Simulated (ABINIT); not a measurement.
Runs of ABINIT 10.8.3 (patched build) on Ta2Se. Symmetry: P4/nmm, No. 129, tetragonal system. The conventional cell has a = 3.375 Å, b = 3.375 Å, c = 9.832 Å, α = 90.00°, β = 90.00°, γ = 90.00°. Around Ta (site symmetry 4mm) lie 9 Ta at 2.83 to 3.17 Å and 1 Se at 2.84 Å. Ta (site symmetry 4mm) has 4 Se at 2.67 Å and 4 Ta at 2.90 Å as nearest neighbours. Se (site symmetry 4mm) has 5 Ta at 2.67 to 2.84 Å as nearest neighbours. 

```csv
task,level,potentials or basis,cell,gap on the mesh (eV),pressure (GPa),largest force (eV/Å)
single point,PBEsol,JTH PAW PBE v2.0,"atoms moved at random, drawn with an rms of 0.05 Å",none,-2.3,0.64
band structure,PBEsol,JTH PAW PBE v2.0,as given,none,-2.8,0.18
band structure,LDA,JTH PAW LDA v2.0,as given,none,(a),0.30
single point,PBEsol,JTH PAW PBE v2.0,as given,none,-2.8,0.18
```

Alike in all rows: no spin polarisation; k mesh 8 × 8 × 3; cutoff (eV) 517; smearing fermi-dirac 0.05 eV.

Problem. Estimate the missing entries.

Solution. (a) -6.9.

Caveats: the PAW data sets were made with another functional, which shifts forces and pressure a little (some runs); spin-orbit coupling is left out, which moves the levels of the heavy elements (some runs).

A k mesh can miss the band edges, and the runs leave out spin-orbit coupling on Se, Ta.

A gap of «none» marks a metal or a gap under the smearing width.

Wall times with 6 atoms in the input: PBEsol single point (2 runs), 3 to 11 min each; LDA band structure, 13 min; PBEsol band structure, 14 min. They ran on one thread of Arm Neoverse V1 or Arm Neoverse V2. Launch command: `abinit run.abi > log 2>&1`. The times give a sense of scale, and aren't a controlled comparison. The hosts were shared with other jobs.
